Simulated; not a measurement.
Runs of the program on TiSe2. The structure is trigonal, space group P-3m1 (No. 164). The conventional cell has a = 3.536 Å, b = 3.536 Å, c = 6.004 Å, α = 90.00°, β = 90.00°, γ = 120.00°. Se (site symmetry 3m) has 3 Ti at 2.55 Å as nearest neighbours. Ti (site symmetry -3m) is surrounded by 6 Se at 2.55 Å.

```tsv
task	level	spin	points for each segment of the path	gap on the mesh (eV)	pressure (GPa)	V0 of scaled cells (Å³/atom)	B0 (GPa)	largest force (eV/Å)
band structure	LDA	SOC, no magnetisation	14	none	-4.8	-	-	0.28
density of states	PBEsol	off	-	none	-2.3	-	-	0.10
equation of state	BPBE	off	-	-	-	(b)	79	-
equation of state	revPBE+D4	off	-	-	-	(a)	85	-
```

Alike in all rows: potentials or basis built-in PAW; cell as given; k mesh 9 × 9 × 5; cutoff (eV) 420; smearing fermi-dirac 0.05 eV.

**Question.** Estimate the missing entries.

**Answer.** (a) 21.35; (b) 22.03.

Caveats: the PAW data sets come from PBE, with cores solved anew for the run's functional, which leaves a small shift of forces and pressure (some runs); the potentials were made for another functional, which shifts forces and pressure (some runs); the cell was scaled at fixed shape and fractional positions, which overstates the stiffness of a crystal with free parameters, most of all of layers and chains (some runs); this functional lacks dispersion, which binds the layers, so the pressure and a relaxed spacing across them are unreliable (some runs).

A k mesh can miss the band edges, and rows without SOC leave out spin-orbit coupling on Se.

A gap of «none» marks a metal or a gap under the smearing width.

Runs at the PBE level aren't shown here.

Timing: 4 timed runs behind this (inputs of 3 atoms) needed 5.6 to 81 s of wall time each, on 2 threads of Arm Neoverse V1. For example: revPBE+D4 equation of state, 17 s; BPBE equation of state, 21 s; LDA band structure with spin-orbit coupling, 81 s. Launch command of the longest: `dft run input.yaml --threads 2 --pin off --max-ram 5120MiB --backend cpu --events-out ev --progress --plain --runs-dir out`. This isn't a like-for-like benchmark. The hosts were shared, so the times are rough. The program was a development build.
